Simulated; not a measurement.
**InGaAs$_{2}$ (P-4m2), a film clamped to a substrate**

Computed with an electronic-structure code, DFT PBEsol, scalar-relativistic, plane waves, PAW. Settings: plane waves to 420 eV, k-mesh 12×12×8 (Γ-centred), Gaussian smearing 0.15 eV. No spin polarisation. Energies are free energies at this smearing, counted from the undisturbed cell; pressure is positive in compression.

The starting cell (relaxed at this level; it needn't be the usual structure):

```xyz
4
Lattice="4.1441 0.0000 0.0000 0.0000 4.1441 0.0000 0.0000 0.0000 5.9040" Properties=species:S:1:pos:R:3 pbc="T T T"
In    0.0000    0.0000    2.9520
Ga    2.0721    2.0721    0.0000
As    2.0721    0.0000    4.5444
As    0.0000    2.0721    1.3596
```

The cell (4 atoms, V0 = 101.39 Å³) is strained by p along both x and y and by q along z, fractional coordinates fixed. τp = (1/V0) ∂E/∂p = (σxx + σyy)(1 + p)(1 + q) and τq = (1/V0) ∂E/∂q = σzz(1 + p)², with tension positive.

| p | q | ΔE (meV/atom) | τp (GPa) | τq (GPa) |
| --- | --- | --- | --- | --- |
| 0.000 | 0.000 | 0.00 | 0.06 | 0.01 |
| -0.050 | 0.000 | 60.72 | -16.40 | -5.68 |
| 0.050 | 0.000 | 48.18 | 11.38 | 3.87 |
| 0.000 | -0.050 | 18.99 | -5.34 | -4.89 |
| 0.000 | 0.050 | 17.71 | 4.09 | 4.37 |

Task: Get the second derivatives of the energy density.

Result: Central differences give A = ∂τp/∂p = 278 GPa (C11 + C22 + 2 C12), C = ∂τq/∂q = 93 GPa (C33) and the cross term B = ∂τq/∂p = 96 GPa (C13 + C23); ∂τp/∂q = 94 GPa must equal B, and any difference shows higher-order terms. Steps this large leave an error of some per cent of A or C in all of these, which can swamp a small B. The ions are clamped.

Task: A film of this crystal grows with z along the normal on a substrate that imposes p. How does its thickness respond, and what does the misfit cost?

Result: Count p and q from the stress-free cell. A free surface needs τq = 0, so q = −(B/C) p = -1.03 p. The energy density left is (A − B²/C) p²/2 = M p², with the biaxial modulus M = 90 GPa; a misfit of 1 % costs 1.42 meV/atom, against 2.20 meV/atom if the thickness were held.

Forces appear on the atoms along this scan, and letting them relax would lower the energy and soften the response. The gap closes along the scan, which can put kinks into the curve.

The film answers in-plane stretching by thinning almost one for one, which lowers the cost of a 1 % misfit from 2.20 to 1.42 meV/atom. This is typical of a tetrahedral covalent network, where bending bond angles is cheaper than stretching bonds: a free thickness lets the angles take up much of the misfit and spares the In–As and Ga–As bond lengths. The thinning still falls well short of conserving volume, so some bond stretching remains. Compression costs more than equal extension along both strain paths, as expected from the steepening overlap repulsion at short distances.

In a plain zincblende crystal, symmetry forbids internal displacements under this strain. Here As sits between unlike In and Ga planes and can shift along z, but because the two halves of the structure are so alike, the resulting softening is probably modest. The elastic energy alone doesn't give a critical thickness for coherent growth, which also depends on the cost of misfit dislocations.

Cost: 13 of the runs behind this (PBEsol single point; inputs of 4 atoms) needed 31 to 99 s of wall time each (median 40 s), on 1 to 2 threads of Intel Xeon at 2.5 GHz (Skylake/Cascade Lake). Launch command of the longest: `dft run input.yaml --threads 1 --pin off --max-ram 2560MiB --backend cpu --events-out ev --progress --plain --runs-dir out`. The hosts were shared, so the times are rough. The program was a development build.
